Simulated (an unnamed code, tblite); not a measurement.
# TlCl with GFN2-xTB from a Python script

These are simulated results from tblite 0.8.0, not measurements. The cell began as a database structure and was relaxed with r2SCAN+rVV10 in plane waves (unnamed code). All runs are without spin polarisation.

Space group Fm-3m (No. 225), cubic; a = 6.360 Å in the conventional setting, 32.16 Å³ an atom. Tl has 6 Cl at 3.18 Å; Cl has 6 Tl at 3.18 Å.

tblite solves periodic systems at the zone centre alone, so the script builds a cluster of 2×2×2 conventional cells (64 atoms), which folds in a coarse mesh of k points.

The script, run.py:

```python
import json
from ase import Atoms
from ase.build import make_supercell
from ase.units import Bohr, GPa, Hartree
from tblite.interface import Calculator

atoms = Atoms(['Tl', 'Cl'],
              cell=[[-0.0, 3.179978, 3.179978], [3.179978, -0.0, 3.179978], [3.179978, 3.179978, -0.0]],
              scaled_positions=[[0.0, -0.0, -0.0], [0.5, 0.5, 0.5]],
              pbc=True)
cluster = make_supercell(atoms, [[-2, 2, 2], [2, -2, 2], [2, 2, -2]])
calc = Calculator('GFN2-xTB', cluster.numbers, cluster.positions / Bohr, lattice=cluster.cell[:] / Bohr, periodic=cluster.pbc)
calc.set('temperature', 0.02 / Hartree)
calc.set('max-iter', 150)
res = calc.singlepoint()
levels = res.get('orbital-energies') * Hartree
nv = round(res.get('orbital-occupations').sum() / 2)
cells = len(cluster) // len(atoms)
out = {'energy_per_cell': res.get('energy') * Hartree / cells, 'homo': levels[nv - 1], 'lumo': levels[nv],
       'stress': (-res.get('virial') * Hartree / cluster.get_volume() / GPa).tolist(), 'charges': res.get('charges')[:len(atoms)].tolist(), 'electrons': 2 * nv / cells}
json.dump(out, open('results.json', 'w'))
for key, value in out.items():
    print(key, value)
```

Command: `python run.py`.

The log:

```
------------------------------------------------------------
  cycle        total energy    energy error   density error
------------------------------------------------------------
      1     -196.3007020128  -1.9638965E+02   1.4504394E-01
      2     -188.3200475957   7.9806544E+00   2.0868046E-01
      3     -200.3466590552  -1.2026611E+01   4.2980996E-02
      4     -200.5526823282  -2.0602327E-01   2.3128874E-02
      5     -200.6913402065  -1.3865788E-01   1.7660720E-03
      6     -200.6920334399  -6.9323341E-04   4.4477973E-04
      7     -200.6920806598  -4.7219847E-05   1.3358313E-04
      8     -200.6920852884  -4.6286354E-06   2.5781541E-06
      9     -200.6920852900  -1.6175363E-09   5.7356066E-07
------------------------------------------------------------

energy_per_cell -170.6596814019223
homo -11.924666169508596
lumo -7.9421425933377465
stress [[-6.24565740098764, -2.6330693383880784e-15, 8.255885956464383e-16], [-2.630174484841197e-15, -6.2456574009876, -2.5119946565579293e-15], [8.357598362559488e-16, -2.514618163891663e-15, -6.245657400987623]]
charges [0.08980429510401566, -0.08976875139726606]
electrons 10.0
```

The cycle table is in hartree for the whole cluster, and the lines after it are in eV (the energy for one cell). The printed stress is in GPa and positive in compression, and the pressure is its mean diagonal.

GFN2-xTB gives a gap of 3.98 eV. On the same cell, plane-wave PBE (unnamed code, 8×8×8 k points and the special points) gives a gap of 2.28 eV and r2SCAN a gap of 2.58 eV; on shared hosts these took about 2.2 and 6.4 core-seconds on the 2-atom cell. Spin-orbit coupling, left out in all these runs, can cut or reorder the gap by tenths of an eV, up to about 1 eV with Pb or Bi. xTB was fitted to molecules, so gaps, charges and pressures of solids can be far off, and the gap also depends on the size of the cluster.

The same script was run on cells scaled at fixed shape and fractional coordinates:

| volume (Å³/atom) | energy (meV/atom) | pressure (GPa, positive in compression) | gap (eV) |
| --- | --- | --- | --- |
| 28.30 | -79.5 | 0.10 | 4.93 |
| 30.23 | -65.5 | -2.98 | 4.44 |
| 32.16 | 0.0 | -6.25 | 3.98 |
| 34.09 | 68.9 | -6.47 | 3.57 |
| 36.02 | 171.3 | -9.75 | 3.20 |

The pressure crosses zero near 28.4 Å³/atom, but the curve is too rough for a fit.

xTB was fitted mostly to molecules, and a small cluster samples few k points, so gaps, pressures and kinks along a curve can be far from a solid's.

Spin-orbit coupling is left out; in compounds of Pb, Bi, Tl or Hg it can lower a gap by up to about 1 eV, split its edges or invert the bands.
